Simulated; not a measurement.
An input:

```yaml
crystal:
  lattice:
    - [0.0, 1.96155, 1.96155]
    - [1.96155, 0.0, 1.96155]
    - [1.96155, 1.96155, 0.0]
  atoms:
    - { symbol: Pt, position: [0.0, 0.0, 0.0] }
hamiltonian:
  xc: revpbe
  pseudopotentials:
    kind: paw
    paw:
      Pt: "pseudopotentials/Pt.paw"
basis:
  ecutwfc: 420
  fft_grid_basis: typed
kpoints:
  mp_grid: { grid: [14, 14, 14], shift: [0, 0, 0] }
magnetization:
  spin_polarized: false
scf:
  occupations: { method: fermi_dirac, width: 0.1 }
relax:
  max_steps: 60
  f_tol: 0.01
  cell: {}
```

Terminal output

```
Engine: dft, aarch64-unknown-linux-gnu
Pseudopotentials: kind: paw
Pseudopotential: Pt, paw, valence charge 18, recommended cutoff 420 eV (normal) 
Functional definition: revPBE
  parameter kappa = 1.245
  parameter beta = 0.06672455060314922
  exchange = pbe_x(kappa = kappa, mu = beta*pi^2/3)
  correlation = pbe_c(beta = beta)
Crystal: 1 atoms, lattice volume = 15.095 Å³
Basis set: ecut = 420 eV, 283 PW (Γ), exchange–correlation on 40×40×40 points (8 copies of the dense FFT grid, shifted against one another)
Bands: 13, of which v1, the nominal top of the filled ones, is band 9 counted from 1 (8 counted from 0)
Symmetry: 48 space group operations
Space group: Fm-3m (ITA 225), of the structure as read, at distance tolerance 2.5e-5 Å
k-points: 104 of 2744
Non-local potential: Pt, projectors of the file, l = 0: 3, l = 1: 2, l = 2: 2, l = 3: 1
PAW form: soft (Blöchl's): semilocal exchange-correlation on the pseudo side does not see the compensation charge
PAW frozen core: Pt, regenerated for the run's functional, and the local potential with it (the file was generated under x = pbe(κ = 0.804, μ = 0.2195149727645171), c = pbe(β = 0.06672455060314922))
PAW one-centre angular grid: Pt, 590 points (default); XC on 64 Gauss nodes
Initial density: superposition of atomic densities (neutral atoms: chi_scale 0, normalization atom), corrected by the library's trained network
Initial wavefunctions: pseudopotential atomic-orbital guess
Functional: x = revpbe(κ = 1.245, μ = 0.2195149727645171), c = pbe(β = 0.06672455060314922)
SCF iter   1: F=—  HF=-12532.825650 eV  |F-HF|=—  |Δ(HF+E_count)|=         —  Δρ=3.73e-3  dr2=6.69e-4  ethr=1.77e-3  ⟨swp⟩=4.9  Hψ=7438  notcnv=0
SCF iter   2: F=—  HF=-12532.825950 eV  |F-HF|=—  |Δ(HF+E_count)|=   3.00e-4  Δρ=1.92e-3  dr2=1.16e-4  ethr=3.72e-6  ⟨swp⟩=1.7  Hψ=2465  notcnv=0
SCF iter   3: F=—  HF=-12532.826145 eV  |F-HF|=—  |Δ(HF+E_count)|=   1.96e-4  Δρ=3.84e-4  dr2=8.62e-6  ethr=6.47e-7  ⟨swp⟩=2.2  Hψ=1765  notcnv=0
SCF iter   4: F=—  HF=-12532.826149 eV  |F-HF|=—  |Δ(HF+E_count)|=   3.34e-6  Δρ=4.14e-5  dr2=5.57e-8  ethr=4.79e-8  ⟨swp⟩=2.0  Hψ=1856  notcnv=0
iter 5 did not close the SCF: its close was put off for the readings that it lacked (scf_convergence_deferred on its scf_iter line)
SCF iter   5: F=-12532.826149 eV  HF=-12532.826149 eV  |F-HF|=3.49e-9  |Δ(HF+E_count)|=   8.71e-8  Δρ=8.09e-6  dr2=6.91e-9  ethr=3.09e-10  ⟨swp⟩=2.1  Hψ=1916  notcnv=0
SCF iter   6: F=-12532.826149 eV  HF=-12532.826149 eV  |F-HF|=5.82e-10  |Δ(HF+E_count)|=   1.68e-9  Δρ=2.78e-6  dr2=1.03e-9  ethr=3.84e-11  ⟨swp⟩=2.0  Hψ=3883  notcnv=0
SCF 1 converged in 6 iterations: F = -12532.826149 eV  dr2 = 1.03e-9
...
SCF iter   4: F=-12532.855153 eV  HF=-12532.855153 eV  |F-HF|=2.21e-9  |Δ(HF+E_count)|=   1.63e-7  Δρ=8.32e-6  dr2=2.54e-9  ethr=5.56e-10  ⟨swp⟩=2.9  Hψ=4779  notcnv=0
SCF 4 converged in 4 iterations: F = -12532.855153 eV  dr2 = 2.54e-9
relax step   4: F+E_penalty+E_count = -12532.85515347 eV  Δ(F+E_penalty+E_count) = -9.649e-4 eV  max|allowed force component| = 0.000e0 eV/Å  Δτ_max = 0.0000 Å  P = +0.016 GPa  Ω = 15.852 Å³  energy of the carried Pulay correction = -3.873e-4 eV  (4 SCF iters, dr2 threshold 1.00e-7 eV, accepted)
Initial wavefunctions: pseudopotential atomic-orbital guess (no wavefunctions were taken with the density)
iter 1 solved again at ethr=1.78e-8 eV; its pass at ethr=3.10e-3 eV (dr2=3.21e-6 eV) is discarded
SCF iter   1: F=—  HF=-12532.855485 eV  |F-HF|=—  |Δ(HF+E_count)|=         —  Δρ=1.54e-4  dr2=5.70e-7  ethr=1.78e-8  ⟨swp⟩=2.9  Hψ=10709  notcnv=0
SCF iter   2: F=—  HF=-12532.855487 eV  |F-HF|=—  |Δ(HF+E_count)|=   1.94e-6  Δρ=7.13e-5  dr2=1.08e-7  ethr=3.17e-9  ⟨swp⟩=2.2  Hψ=2304  notcnv=0
SCF iter   3: F=—  HF=-12532.855487 eV  |F-HF|=—  |Δ(HF+E_count)|=   4.17e-7  Δρ=1.19e-5  dr2=1.35e-8  ethr=5.99e-10  ⟨swp⟩=2.4  Hψ=2018  notcnv=0
SCF iter   4: F=—  HF=-12532.855487 eV  |F-HF|=—  |Δ(HF+E_count)|=   5.85e-9  Δρ=3.65e-6  dr2=3.96e-10  ethr=7.47e-11  ⟨swp⟩=2.5  Hψ=2141  notcnv=0
SCF iter   5: F=-12532.855487 eV  HF=-12532.855487 eV  |F-HF|=0.00e0  |Δ(HF+E_count)|=   1.59e-9  Δρ=1.77e-7  dr2=1.37e-12  ethr=1.00e-12  ⟨swp⟩=3.4  Hψ=5685  notcnv=0
SCF 5 converged in 5 iterations: F = -12532.855487 eV  dr2 = 1.37e-12
relax step   5: F+E_penalty+E_count = -12532.85548725 eV  Δ(F+E_penalty+E_count) = -3.338e-4 eV  max|allowed force component| = 0.000e0 eV/Å  Δτ_max = 0.0000 Å  P = -0.008 GPa  Ω = 15.852 Å³  stress off target by 7.77e-3 GPa  SCF on the basis re-selected at this cell (its energy is not comparable with the rows above)  (5 SCF iters)
basis re-selected at this cell: Δ(F+E_penalty+E_count) = -3.338e-4 eV, ΔP = -0.024 GPa vs the last step (what re-selecting the basis moved, of the pressure what is left beyond the Pulay correction that the steps carried, after the strain that the cell walked since its last selection, with what the two solves' SCF thresholds leave and, on support functions, any second-order correction that the steps lacked; it is no measure of the basis error at this ecutwfc). This SCF's stress stands 7.77e-3 GPa from its target on what of the cell is left free (relax.cell.stress_tol is 5.00e-2 GPa) and its largest allowed force component is 0.00e0 eV/Å (relax.f_tol is 1.00e-2 eV/Å): within both
SCF converged after 5 iterations
Free energy (F): -12532.855487 eV
Harris-Foulkes:  -12532.855487 eV  (|F-HF|=0.00e0)
Internal energy: -12532.800021 eV  (E = F + TS)
E sigma→0 (E₀):  -12532.827754 eV
Entropy (-TS):   -0.055466 eV (-55.466 meV/atom)
Fermi energy:    21.953729 eV
--- Per-component energies (eV) ---
  E_band       = -150.085681
  E_kinetic    = 636.660955
  E_local      = -1526.913938  (includes V_loc(G=0)·N_el)
  E_nonlocal   = 199.376778
  E_hartree    = 565.369771
  E_xc         = -261.603188
  E_vxc        = -302.299606  (∫ρ·V_xc dr)
  E_paw        = -9463.568634  (= ΣΔE_a)
  E_vpaw       = -287.649631  (= ΣTr[D̂ρ^β])
  E_aug_tail   = 0.000206  (compensation charges beyond the density's cutoff)
  E_ewald      = -2682.094960
  E_core_change = -0.027013  (= ΣΔE_core)
  E_smearing   = -0.055466  (= −TS)
  E_closure    = -0.000000  (closes the sum)
  Σ components = -12532.855487   (vs F -12532.855487, Δ=0.00e0)
--- Forces (eV/Å), atoms counted from 1 ---
  atom   1  Pt    -0.00000000    -0.00000000     0.00000000
  max |Σ_I F_I| component: 7.40e-32 eV/Å
--- Stress (GPa, compression-positive) ---
       -0.007767      -0.000000      -0.000000
       -0.000000      -0.007767       0.000000
       -0.000000       0.000000      -0.007767
  P = ⅓ Tr σ = -0.0078 GPa (-0.078 kbar)
--- Relaxed structure (4 steps of the walk, 3 accepted, 1 SCFs on fresh bases) ---
  F+E_penalty+E_count = -12532.85548725 eV   max|allowed force component| = 0.000e0 eV/Å   (the final SCF, on the basis selected at the relaxed cell)
  cell:  # Å, volume = 15.8525 Å³
    - [-1.0827666461502215e-34, 1.9938337539193862, 1.9938337539193862]
    - [1.9938337539193862, 5.541217174933862e-34, 1.9938337539193862]
    - [1.9938337539193862, 1.9938337539193862, -5.095372032895592e-35]
  atoms:
    - { symbol: Pt, position: [0.0, 0.0, 0.0] }
```

Run time: a run of the revPBE relaxation behind this needed 3 s of wall time on 4 threads (processor not recorded). The program was a development build.
